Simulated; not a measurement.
# Stress against strain in Se

```
CELL_PARAMETERS angstrom
4.35517 0.00000 0.00000
-2.17758 3.77169 0.00000
0.00000 0.00000 4.94945
ATOMIC_POSITIONS crystal
Se 0.21700 0.00000 0.16667
Se 0.00000 0.21700 0.83333
Se 0.78300 0.78300 0.50000
```

Atoms are numbered in the order listed.

The cell is COD entry 9008579, as deposited and not checked against the literature; nothing was relaxed.

Level of theory: DFT, LDA, all-electron LAPW, scalar-relativistic.

Settings: a Γ-centred 8×8×6 k mesh, Fermi–Dirac smearing of 0.03 eV, basis error target 0.5 meV/atom, no spin polarisation.

The strain is applied along the Cartesian axes of the cell as listed (γ is the engineering shear, twice εxy = εyz = εzx). Fractional coordinates are held (clamped ions).

σ is the change of stress from the unstrained cell, whose pressure is 1.38 GPa (positive in compression); in σ tension is positive, so slopes are stress–strain coefficients at that pressure.

Only quantities that a quadratic follows smoothly over the whole series are listed; rougher ones are left out.

| γ | σxy (GPa) | σyz (GPa) |
| --- | --- | --- |
| -0.0300 | 0.29 | -1.61 |
| -0.0200 | 0.20 | -1.07 |
| -0.0100 | 0.10 | -0.53 |
| 0.0000 | 0.00 | 0.00 |
| 0.0100 | -0.10 | 0.52 |
| 0.0300 | -0.32 | 1.53 |

**Question.** Fit the series and read off the stiffness at zero strain.

**Answer.** Least-squares fits y = p0 + p1 x + p2 x² to the rows give σxy (GPa): p1 = -10.2, p2 = -18; σyz (GPa): p1 = 52.4, p2 = -44.

**Question.** One run, at γ = 0.0200, is withheld. Predict its row.

**Answer.** The fits give -0.21, 1.03; the run gave -0.21, 1.03.

Run times: 7 timed runs behind this (inputs of 3 atoms) needed 2.5 to 8.8 min of wall time each (median 8.1 min), on one thread of Arm Neoverse V1 or Arm Neoverse V2. Launch command: `dft run input.yaml --threads 1 --pin off --max-ram 6144MiB --backend cpu --events-out ev --progress --plain --runs-dir out`. The hosts were shared, and the program was a development build.
